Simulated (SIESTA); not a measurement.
The system is CrSBr.

```
Br Cr S
1.0
     3.54046    0.00000    0.00000
     0.00000    4.75547    0.00000
     0.00000    0.00000    8.39404
Br Cr S
2 2 2
Direct
  0.50000 0.50000 0.33404
  0.00000 0.00000 0.66596
  0.00000 0.50000 0.12126
  0.50000 0.00000 0.87874
  0.00000 0.00000 0.07050
  0.50000 0.50000 0.92950
```

The cell is a database's computed one.

Base run:

| Item | Value |
| --- | --- |
| Program | SIESTA 5.4.2 |
| Functional | LDA |
| Potentials or basis | PseudoDojo 0.4 standard (LDA files) |
| Basis | DZP (energy shift 0.003 Ry; two zetas on semicore shells) |
| Grid cutoff | 800 Ry |
| Energy shift | 0.003 Ry |
| k mesh | 8 × 6 × 3 |
| Occupations | fermi-dirac, width 0.05 eV |
| Spin | collinear spin, ferromagnetic start |
| Starting moments | [0.0, 0.0, 3.0, 3.0, 0.0, 0.0] μB |

Its results: band gap on the k mesh 0.10 eV, direct; pressure -5.1 GPa; net moment 6.00 μB per cell; site moments Br +0.01; Cr +3.16; S -0.17 μB; largest force 0.402 eV/Å.

Task: The run is repeated on the same cell with these changes: functional from LDA to BLYP; potentials or basis from PseudoDojo 0.4 standard (LDA files) to PseudoDojo 0.4 standard (PBE files). What comes out?

Result: Band gap on the k mesh 0.39 eV, direct; pressure 4.0 GPa; net moment 6.00 μB per cell; site moments Br +0.02; Cr +3.14; S -0.16 μB; largest force 0.436 eV/Å.

Caveats: the basis of atomic orbitals isn't converged, which shifts pressures, moduli and gaps; only a ferromagnetic start was run, and an antiferromagnetic order may lie lower in energy; the potentials were made for another functional, which shifts forces and pressure (some runs).

A k mesh can miss the band edges.

Not every run made on this cell is shown here.

Wall times with 6 atoms in the input: BLYP band structure, 2 min on one thread of AMD EPYC 9R45 (Zen 5); LDA band structure, 4.5 min on one thread of Intel Xeon Platinum 8375C (Ice Lake). The times give a sense of scale, and aren't a controlled comparison. The hosts were shared with other jobs, which can slow a run.
